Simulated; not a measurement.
Level of theory: DFT PBE, scalar-relativistic, plane waves, PAW. Settings: cutoff 420 eV, Γ-centred meshes spaced at most about 0.3 Å⁻¹, and about 0.25 Å⁻¹ or finer for metals (2π included), Gaussian smearing. No spin polarisation.

All energies are static (0 K, no zero-point motion).

Two forms of In4Te3 were relaxed alike.

A.

```
CELL_PARAMETERS angstrom
2.21212 1.27717 13.08963
-2.21212 1.27717 13.08963
0.00000 -2.55433 13.08963
ATOMIC_POSITIONS crystal
In 0.28685 0.28685 0.28685
In 0.71315 0.71315 0.71315
In 0.14102 0.14102 0.14102
In 0.85898 0.85898 0.85898
Te 0.00000 0.00000 0.00000
Te 0.43018 0.43018 0.43018
Te 0.56982 0.56982 0.56982
```

B.

```
CELL_PARAMETERS angstrom
4.31966 0.00000 0.00000
-2.15983 3.74094 0.00000
0.00000 0.00000 13.92054
ATOMIC_POSITIONS crystal
In 0.33333 0.66667 0.36202
In 0.66667 0.33333 0.63798
In 0.66667 0.33333 0.92452
In 0.33333 0.66667 0.07548
Te 0.00000 0.00000 0.20166
Te 0.00000 0.00000 0.79834
Te 0.00000 0.00000 0.50000
```

Question: Which would you expect to be lower, and how large is the difference?

Answer: A is lower, by 33 meV/atom. A has space group R-3m (No. 166), 31.7 Å³/atom and no gap on its mesh; B has space group P-3m1 (No. 164), 32.1 Å³/atom and no gap. In A, In on its first site is surrounded by 6 Te at 3.14–3.23 Å; around In on its second site lie 3 Te at 3.09 Å and 3 In at 3.25 Å; Te on a site of symmetry -3m is surrounded by 6 In at 3.14 Å; 1 more site not described. In B, In on its first site is surrounded by 3 Te at 3.15 Å and 3 Te at 3.35 Å; In on its second site is surrounded by 3 Te at 3.05 Å and 3 In at 3.26 Å; Te on a site of symmetry 3m is surrounded by 3 In at 3.05 Å and 3 In at 3.35 Å; 1 more site not described. Both come from invented guesses. The lowest form computed isn't among them: it has space group Pnnm (No. 58), 33.8 Å³/atom, is reached from a Materials Project cell and lies 22 meV/atom below the best shown.

Spin–orbit coupling, which can matter for Te, is left out. Cells relaxed within their symmetry can be saddle points. Some types were kept out of the candidates beforehand, so the set may lack a known form.
